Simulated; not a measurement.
InGaP2: the effect of functional

The system is InGaP2.

```
In Ga P
1.0
     2.01376    1.16265    6.58982
    -2.01376    1.16265    6.58982
     0.00000   -2.32530    6.58982
In Ga P
1 1 2
Cartesian
  0.0000 0.0000 9.8798
  0.0000 0.0000 19.7651
  0.0000 0.0000 7.3155
  0.0000 0.0000 17.4055
```

The cell comes from a database or a generator and needn't be the stable form of this composition.

The cell isn't the ideal one: volume scaled by 0.98.

Alike in all runs:

```yaml
Program: an electronic-structure code
Task: single point
Potentials_or_basis: built-in PAW
k_mesh: 8 × 8 × 8
Occupations: fermi-dirac, width 0.05 eV
Spin: no spin polarisation
```

```tsv
functional	cutoff	gap on the mesh (eV)	pressure (GPa)	largest force (eV/Å)
LDA	420 eV (not typed: the program's choice for these potentials)	0.47	-3.2	0.06
PBEsol	420 eV (not typed: the program's choice for these potentials)	?	?	?
r2SCAN	500 eV (not typed: the program's choice for these potentials)	1.06	-0.5	0.07
```

Q: What does the run with functional PBEsol give?

A: gap on the mesh 0.59 eV; pressure -1.3 GPa; largest force 0.07 eV/Å.

Caveats: spin-orbit coupling is left out, which moves the levels of the heavy elements; the PAW data sets come from PBE, with cores solved anew for the run's functional, which leaves a small shift of forces and pressure.

A k mesh can miss the band edges.

Runs at the PBE level aren't shown here.

Wall-clock times with 4 atoms in the input: LDA single point, 7.7 s; PBEsol single point, 10 s; r2SCAN single point, 23 s. They ran on one thread of Intel Xeon at 2.3 GHz. Launch command: `dft run input.yaml --threads 1 --pin off --max-ram 3584MiB --backend cpu --events-out ev --progress --plain --runs-dir out`. Each time covers all that its run computed. The hosts were shared, and the program was a development build.
